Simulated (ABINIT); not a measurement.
Crystal: BaO.

```xyz
2
Lattice="0.0000 2.7500 2.7500 2.7500 0.0000 2.7500 2.7500 2.7500 0.0000" Properties=species:S:1:pos:R:3 pbc="T T T"
Ba    0.0000    0.0000    0.0000
O     2.7500    2.7500    2.7500
```

Base run:

- Program: ABINIT 10.8.3 (patched build)
- Functional: PBE
- Potentials or basis: JTH PAW PBE v2.0
- Cutoff: 626 eV
- k mesh: 8 × 8 × 8
- Occupations: fermi-dirac, width 0.05 eV
- Spin: no spin polarisation

Its results: band gap on the k mesh 1.92 eV, direct; pressure 4.4 GPa.

Q: The run is repeated on the same cell with these changes: functional from PBE to r2SCAN; cutoff from 626 eV to 762 eV; fine-grid cutoff from 1224.51 eV to 1360.57 eV. What comes out?

A: Band gap on the k mesh 2.24 eV, direct; pressure 3.2 GPa.

Caveats: this set's barium file shifts pressures by 1.5 GPa and gaps by 0.1 eV against other sets; spin-orbit coupling is left out, which moves the levels of the heavy elements; the PAW data sets were made with another functional, which shifts forces and pressure a little (some runs).

Wall-clock times with 2 atoms in the input: PBE band structure, 50 s; r2SCAN band structure, 4 min. They ran on one thread of Arm Neoverse V1. Launch command: `abinit run.abi > log 2>&1`. This isn't a like-for-like benchmark. The hosts were shared with other jobs.
